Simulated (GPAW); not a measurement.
# GaAs (F-43m) in GPAW: equation of state

How stiff is GaAs in PBE, and what volume does it want? The cell is scaled to several volumes.

Program: GPAW 26.7.0. These are calculated values, not measurements. Logs are shortened: lines on timing, memory, paths and dates and some standing lists are left out, and cuts for length are marked. The log counts tension as positive stress, the text compression.

**1. The crystal as given**

Symmetry: F-43m, No. 216, cubic system. Conventional cell: a = 5.654 Å, b = 5.654 Å, c = 5.654 Å, α = 90.00°, β = 90.00°, γ = 90.00°. Around As (site symmetry -43m) lie 4 Ga at 2.45 Å. Ga (site symmetry -43m) is surrounded by 4 As at 2.45 Å.

**2. Equation of state, PBE**

run.py

```python
from ase import Atoms
from ase.eos import EquationOfState
from ase.io import Trajectory
from ase.units import GPa
from gpaw import GPAW, PW

atoms = Atoms(['As', 'Ga'],
              cell=[[0.0, 2.82685, 2.82685],
                    [2.82685, 0.0, 2.82685],
                    [2.82685, 2.82685, 0.0]],
              scaled_positions=[[0.75, 0.75, 0.75],
                                [0.0, 0.0, 0.0]],
              pbc=True)

traj = Trajectory('eos.traj', 'w')
volumes, energies = [], []
for x in [0.94, 0.96, 0.98, 1.0, 1.02, 1.04, 1.06]:
    a = atoms.copy()
    a.set_cell(atoms.cell * x**(1 / 3), scale_atoms=True)
    calc = GPAW(mode=PW(600),
                xc='PBE',
                kpts={'size': (8, 8, 8), 'gamma': True},
                occupations={'name': 'fermi-dirac', 'width': 0.05},
                nbands=11,
                convergence={'density': 1e-05, 'energy': 1e-05},
                maxiter=150,
                txt=f'eos-{x:.2f}.txt')
    a.calc = calc
    energies.append(a.get_potential_energy(force_consistent=True))
    volumes.append(a.get_volume())
    p = -a.get_stress()[:3].mean() / GPa
    calc.write(f'eos-{x:.2f}.gpw')
    traj.write(a)
    print(f'{x:.2f} {volumes[-1]:10.4f} A^3 {energies[-1]:14.6f} eV {p:9.3f} GPa', flush=True)

v0, e0, B = EquationOfState(volumes, energies, eos='birchmurnaghan').fit()
print(f'V0 = {v0:.4f} A^3, E0 = {e0:.6f} eV, B0 = {B / GPa:.2f} GPa')
```

Potentials or basis: GPAW PAW data sets (gpaw-data 1.2.1), pw.

Run with:

```
OMP_NUM_THREADS=1 python run.py
```

What it wrote:

```text
__  _  _
 | _ |_)|_||  |
 |__||  | ||/\| - 26.7.0

Input parameters:
  mode=PW(ecut=600.0),
  convergence={'density': 1e-05, 'energy': 1e-05},
  kpts=MonkhorstPack(size=(8, 8, 8), gamma=True),
  maxiter=150,
  nbands=11,
  occupations=Occupations(name='fermi-dirac', width=0.05),
  xc=XC(name='PBE')

Diagonalizing LCAO Hamiltonian
Converting LCAO to pw mode

                    As

       Ga

Atoms  # Å, Bohr magnetons
|   | symbol |        x |        y |        z |    initial magnetic moments |
|---|--------|----------|----------|----------|-----------------------------|
| 0 |     As | 4.153714 | 4.153714 | 4.153714 | ( 0.0000,  0.0000,  0.0000) |
| 1 |     Ga | 0.000000 | 0.000000 | 0.000000 | ( 0.0000,  0.0000,  0.0000) |

Unit cell  # Å
| periodic |        x |        y |        z |  lengths |    angles |
|----------|----------|----------|----------|----------|-----------|
|      yes | 0.000000 | 2.769143 | 2.769143 | 3.916160 | 60.000000 |
|      yes | 2.769143 | 0.000000 | 2.769143 | 3.916160 | 60.000000 |
|      yes | 2.769143 | 2.769143 | 0.000000 | 3.916160 | 60.000000 |

Number of symmetries: 24
Symmetry operations  # r_c * U_cc + t_c -> r_c
|    | kind |            matrix            |
|----|------|------------------------------|
|  0 |  E   |  1, 0, 0,  0, 1, 0,  0, 0, 1 |
|  1 |  σ   |  1, 0, 0,  0, 0, 1,  0, 1, 0 |
|  2 |  σ   |  1, 0,-1,  0, 1,-1,  0, 0,-1 |
|  3 |  C3  |  1, 0,-1,  0, 0,-1,  0, 1,-1 |
|  4 |  C3  |  1,-1, 0,  0,-1, 1,  0,-1, 0 |
|  5 |  σ   |  1,-1, 0,  0,-1, 0,  0,-1, 1 |
|  6 |  σ   |  0, 1, 0,  1, 0, 0,  0, 0, 1 |
|  7 |  C3  |  0, 1, 0,  0, 0, 1,  1, 0, 0 |
|  8 |  C2  |  0, 1,-1,  1, 0,-1,  0, 0,-1 |
|  9 |  S4  |  0, 1,-1,  0, 0,-1,  1, 0,-1 |
| 10 |  C3  |  0, 0, 1,  1, 0, 0,  0, 1, 0 |
| 11 |  σ   |  0, 0, 1,  0, 1, 0,  1, 0, 0 |
| 12 |  S4  |  0, 0,-1,  1, 0,-1,  0, 1,-1 |
| 13 |  C3  |  0, 0,-1,  0, 1,-1,  1, 0,-1 |
| 14 |  S4  |  0,-1, 1,  1,-1, 0,  0,-1, 0 |
| 15 |  C2  |  0,-1, 1,  0,-1, 0,  1,-1, 0 |
| 16 |  C3  |  0,-1, 0,  1,-1, 0,  0,-1, 1 |
| 17 |  S4  |  0,-1, 0,  0,-1, 1,  1,-1, 0 |
| 18 |  S4  | -1, 1, 0, -1, 0, 1, -1, 0, 0 |
| 19 |  C3  | -1, 1, 0, -1, 0, 0, -1, 0, 1 |
| 20 |  C3  | -1, 0, 1, -1, 1, 0, -1, 0, 0 |
| 21 |  S4  | -1, 0, 1, -1, 0, 0, -1, 1, 0 |
| 22 |  σ   | -1, 0, 0, -1, 1, 0, -1, 0, 1 |
| 23 |  C2  | -1, 0, 0, -1, 0, 1, -1, 1, 0 |

BZ-sampling:
  Number of BZ points: 512
  Number of IBZ points: 29

  Monkhorst-Pack size: [8, 8, 8]
  Monkhorst-Pack shift: [0.0625, 0.0625, 0.0625]

K-points  # in reciprocal-cell coordinates
|     |                                coordinates |     weight |
|-----|--------------------------------------------|------------|
|   0 | (  0.00000000,   0.00000000,   0.00000000) | 0.00195312 |
|   1 | (  0.12500000,   0.12500000,   0.00000000) | 0.01171875 |
|   2 | (  0.12500000,   0.12500000,   0.12500000) | 0.01562500 |
|   3 | (  0.25000000,   0.12500000,   0.12500000) | 0.02343750 |
|   4 | (  0.25000000,   0.25000000,   0.00000000) | 0.01171875 |
|   5 | (  0.25000000,   0.25000000,   0.12500000) | 0.04687500 |
|   6 | (  0.25000000,   0.25000000,   0.25000000) | 0.01562500 |
|   7 | (  0.37500000,   0.25000000,  -0.37500000) | 0.04687500 |
|   8 | (  0.37500000,   0.25000000,   0.12500000) | 0.04687500 |
|   9 | (  0.37500000,   0.25000000,   0.25000000) | 0.04687500 |
| ... |                                            |            |
|  28 | (  0.50000000,   0.50000000,   0.50000000) | 0.00781250 |

Plane wave coefficients: 1428
Cutoff: 600.0 eV

Spin-components: 1 (collinear spins)
Bands:           11
Projectors:      10
Spin-degeneracy: 2
Datatype:        complex128

Density:
  Valence electrons: 8.0
  Components: 1
  Grid points: [24 24 24]
  Charge: 0.0  # |e|

Potential:
  Grid points: [24 24 24]

species:
  As:
    name:    Arsenic
    Z:       33.0
    valence: 5
    core:    28
    charge:  0.0  # [|e|]
    compensation charges:
      type: gauss
      rc: 0.33  # [Å]
      lmax: 2
    cutoffs:
      filter: 1.87  # [Å]
      core: 2.96  # [Å]
    projectors
    | kind |    occ | energy [eV] | rcut [Å] |
    |------|--------|-------------|----------|
    |   4s |  2.000 |     -14.487 |    1.058 |
    |   4p |  3.000 |      -5.196 |    1.058 |
    |    s |        |      12.725 |    1.058 |
    |    p |        |      22.016 |    1.058 |
    |    d |        |       0.000 |    1.058 |

    Using partial waves for As as LCAO basis

  Ga:
    name:    Gallium
    Z:       31.0
    valence: 3
    core:    28
    charge:  0.0  # [|e|]
    compensation charges:
      type: gauss
      rc: 0.37  # [Å]
      lmax: 2
    cutoffs:
      filter: 2.06  # [Å]
      core: 4.17  # [Å]
    projectors
    | kind |    occ | energy [eV] | rcut [Å] |
    |------|--------|-------------|----------|
    |   4s |  2.000 |      -8.945 |    1.164 |
    |   4p |  1.000 |      -2.580 |    1.164 |
    |    s |        |      18.266 |    1.164 |
    |    p |        |      24.631 |    1.164 |
    |    d |        |       0.000 |    1.164 |

    Using partial waves for Ga as LCAO basis

Reference energy: -114387.645129  # eV

eigensolver:
  PPCG
  Converge bands: occupied
  niter=2

density mixing:
  MSR1-Mixer
  Pratt-step length: 0.05
  Maximum mixing coefficient: 0.75
  Old densities: 10
  SVD Regularization: 0.005
  Good broyden scale: 1.0
  Trust region scale: 1.0
  Backstep threshold: 4.0
  History deletion threshold: 6.0
  Fourier metric: weight=20.0, sigma=0.015

occupation numbers:
  Fermi-Dirac:
    width: 0.0500  # eV

poisson solver:
  ecut: 4800.0  # eV

xc functional:
  name: PBE with 2 nearest neighbor stencil

convergence criteria:
- Maximum integral of absolute [dens]ity change: 1e-05 electrons / valence electron
- Maximum [total energy] change in last 3 cyles: 1e-05 eV / valence electron
- Maximum integral of absolute [eigenst]ate change: 4e-08 eV^2 / valence electron
maximum number of iterations: 150

SCF iterations
|iter     | |      energy | eigst |  dens |
|---------|-|-------------|-------|-------|
|iter:   1| |   -8.203549 | -0.62 |       |
|iter:   2| |   -8.185466 | -3.03 | -0.89 |
|iter:   3| |   -8.106243 | -2.15 | -0.92 |
|iter:   4| |   -8.108431 | -3.64 | -1.52 |
|iter:   5| |   -8.108814 | -4.64 | -2.04 |
|iter:   6| |   -8.108832 | -5.97 | -2.78 |
|iter:   7| |   -8.108832c| -7.48c| -3.54 |
|iter:   8| |   -8.108832c| -8.53c| -4.05 |
|iter:   9| |   -8.108832c| -9.31c| -5.45c|

Converged in 9 steps
Energy contributions relative to reference atoms: (reference = -114387.645129)

Energy contributions:
  Kinetic:          35.945509
  Coulomb:         -31.395831
  Zero:              0.021589
  External:          0.000000
  Xc:              -12.680099
  Entropy:          -0.000000
  Spinorbit:         0.000000
  ----------------------------
  Free energy:      -8.108832
  Extrapolated:     -8.108832

dipole moment: (-10.585791, -10.585791, -10.585791)  # |e|*Ang

Fermi level: 6.147
Eigenvalues  # (at kpt = [0.000, 0.000, 0.000])
| band index |      eig [eV] | occ [0-2] |
|------------|---------------|-----------|
|          0 |        -7.572 |     2.000 |
|          1 |         5.588 |     2.000 |
|          2 |         5.588 |     2.000 |
|          3 |         5.588 |     2.000 |
|          4 |         6.659 |     0.000 |
|          5 |         9.379 |     0.000 |
|          6 |         9.379 |     0.000 |
|          7 |         9.379 |     0.000 |
|          8 |        13.450 |     0.000 |
|          9 |        15.825 |     0.000 |
|         10 |        15.825 |     0.000 |

Gap: 1.071 eV
Transition (v -> c):
  (s=0, k=0, n=3, [0.00, 0.00, 0.00]) -> (s=0, k=0, n=4, [0.00, 0.00, 0.00])
No difference between direct/indirect transitions

Stress tensor  # eV/Ang^3
|         x |         y |         z |
|-----------|-----------|-----------|
| -0.063681 |  0.000000 |  0.000000 |
|  0.000000 | -0.063681 |  0.000000 |
|  0.000000 |  0.000000 | -0.063681 |

# Writing to eos-0.94.gpw (mode='')
```

Run time: 54 s. Hardware: 1 thread of Arm Neoverse V2, shared host; peak memory 0.2 GiB.

Results:

```
Equilibrium volume : 23.99 Å³/atom (rough: see the caveat)
Bulk modulus       : 62 GPa (rough)
```

Energy against volume, from the lowest point:
```csv
volume (Å³/atom),energy (meV/atom)
21.234,78.12
21.686,52.45
22.138,32.57
22.590,17.91
23.041,7.91
23.493,2.09
23.945,0.00
```

Caveat: the minimum lies near or beyond the end of the volumes run.
